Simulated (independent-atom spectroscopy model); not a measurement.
**X-ray optical constants of GdSi₂Pt₂**

Material: GdSi₂Pt₂, density 11.675 g/cm³ (from a cell in the Crystallography Open Database). Calculated from Henke scattering factors for independent atoms, n = 1 − δ + iβ; rough below about 100 eV and near edges. The attenuation length counts photoabsorption alone, and no critical angle is given where β exceeds 0.3 δ.

```csv
hν (eV),δ,β,attenuation length (μm),critical angle (°)
91.84,4.893e-02,2.784e-02,0.0386,–
857,1.649e-03,6.929e-04,0.166,–
1253.6,7.749e-04,3.906e-04,0.202,–
1510,5.870e-04,2.141e-04,0.305,–
4510.8,9.290e-05,1.797e-05,1.22,0.781
5414.7,6.466e-05,9.441e-06,1.93,0.652
8047.8,2.861e-05,3.518e-06,3.48,0.433
17400,6.508e-06,5.610e-07,10.1,0.207
```

The total electron density is 2.89 per Å³.
